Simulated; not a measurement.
Crystal: MnH2O2 (Pyrochroite).

```
Mn O H
1.0
     3.25000    0.00000    0.00000
    -1.62500    2.81458    0.00000
     0.00000    0.00000    4.48000
Mn O H
1 2 2
Direct
  0.00000 0.00000 0.00000
  0.66667 0.33333 0.77400
  0.33333 0.66667 0.22600
  0.66667 0.33333 0.55400
  0.33333 0.66667 0.44600
```

Base run:

```yaml
Program: an electronic-structure code
Functional: PBEsol
Potentials_or_basis: built-in PAW
Cutoff: "420 eV (not typed: the program's choice for these potentials)"
k_mesh: 9 × 9 × 6
Occupations: fermi-dirac, width 0.05 eV
Spin: collinear spin, ferromagnetic start
Starting_moments: "[4.0, 0.0, 0.0, 0.0, 0.0] μB"
```

Its results: band gap on the k mesh none (metal or under the smearing width); pressure 6.2 GPa; net moment 5.00 μB per cell; site moments Mn +4.10; O +0.05; H +0.01 μB; largest force 0.894 eV/Å.

Question: The run is repeated on the same cell with these changes: functional from PBEsol to PBE. What comes out?

Answer: Band gap on the k mesh 0.28 eV, indirect (least direct gap 0.46 eV); pressure 10.9 GPa; net moment 5.00 μB per cell; site moments Mn +4.11; O +0.05; H +0.01 μB; largest force 1.323 eV/Å.

PBE binds less tightly than PBEsol, so the same cell stands under more pressure.

Caveats: a cell with one magnetic atom can't hold antiferromagnetic order, which such compounds often take; semilocal functionals often make such compounds metallic where correlation or magnetic order opens a gap, which also shifts bond lengths (some runs); the PAW data sets come from PBE, with cores solved anew for the run's functional, which leaves a small shift of forces and pressure (some runs); forces of over 1 eV/Å show positions far from the minimum, so gaps and moduli don't describe the material at rest (some runs).

Wall-clock times with 5 atoms in the input: PBEsol band structure, 10 s; PBE band structure, 10 s. They ran on 2 threads of Arm Neoverse V1. Launch command: `dft run input.yaml --threads 2 --pin off --max-ram 5632MiB --backend cpu --events-out ev --progress --plain --runs-dir out`. The times give a sense of scale, and aren't a controlled comparison. The hosts were shared, so the times are rough. The program was a development build.
